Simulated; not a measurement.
The system is CuO (Tenorite).

```
CELL_PARAMETERS angstrom
2.34185 -1.71130 0.00000
2.34185 1.71130 0.00000
-0.85003 0.00000 5.05787
ATOMIC_POSITIONS crystal
Cu 0.50000 0.00000 0.50000
Cu 0.00000 0.50000 0.00000
O 0.41840 0.58160 0.75000
O 0.58160 0.41840 0.25000
```

Base run:

* Program: an electronic-structure code
* Functional: PBE
* Potentials or basis: built-in PAW
* Cutoff: 420 eV (not typed: the program's choice for these potentials)
* k mesh: 10 × 10 × 5
* Occupations: fermi-dirac, width 0.05 eV
* Spin: no spin polarisation

Its results: band gap on the k mesh none (metal or under the smearing width); pressure 5.7 GPa; largest force 0.263 eV/Å.

Task: The run is repeated on the same cell with these changes: functional from PBE to rPW86-PBE. What comes out?

Result: Band gap on the k mesh none (metal or under the smearing width); pressure 12.3 GPa; largest force 0.216 eV/Å.

Caveats: the run has no spin polarisation; semilocal functionals often make such compounds metallic where correlation or magnetic order opens a gap, which also shifts bond lengths; the PAW data sets come from PBE, with cores solved anew for the run's functional, which leaves a small shift of forces and pressure (some runs).

Wall-clock times with 4 atoms in the input: PBE band structure, 8.5 s; rPW86-PBE band structure, 8.7 s. They ran on 2 threads of Arm Neoverse V1. Each time covers all that its run computed. The hosts were shared with other jobs. The program was a development build.
